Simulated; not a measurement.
**Cs, bcc: geometry optimisation**

Method: DFT, BLYP, plane waves (420 eV) with PAW, scalar-relativistic. The PAW files were generated under PBE, with cores re-solved for the functional.

k-point mesh 8×8×8, Fermi-Dirac smearing 0.1 eV, no spin polarisation. Cell and atoms relax.

Starting structure:

```yaml
crystal:
  lattice:
    - [-3.0225, 3.0225, 3.0225]
    - [3.0225, -3.0225, 3.0225]
    - [3.0225, 3.0225, -3.0225]
  atoms:
    - { symbol: Cs, position: [0.0, 0.0, 0.0] }
hamiltonian:
  xc: blyp
  pseudopotentials:
    kind: paw
    paw:
      Cs: "pseudopotentials/Cs.paw"
basis:
  ecutwfc: 420
  fft_grid_basis: typed
kpoints:
  mp_grid: { grid: [8, 8, 8], shift: [0, 0, 0] }
magnetization:
  spin_polarized: false
scf:
  occupations: { method: fermi_dirac, width: 0.1 }
relax:
  max_steps: 60
  f_tol: 0.01
  cell: {}
```

Q: What cell does the relaxation end in?

A: Im-3m with a = 6.287 Å; 124.28 Å³ per atom against 110.45 at the start (12.5 %).

Q: How much energy does the relaxation gain?

A: 9.6 meV per atom.

Path of the relaxation (the plane waves are chosen anew near the end, which can shift the energy a little):

```csv
step,E − E(final) (meV/atom),V (Å³/atom),P (GPa),max force (eV/Å)
0,9.63,110.448,0.24,0.000
1,8.31,111.365,0.22,0.000
2,0.16,122.808,0.02,0.000
3,0.04,124.279,0.00,0.000
4,0.00,124.279,0.00,0.000
```

Timing: the BLYP relaxation behind this took 13 s of wall time on one thread (processor not recorded). The program was a development build.
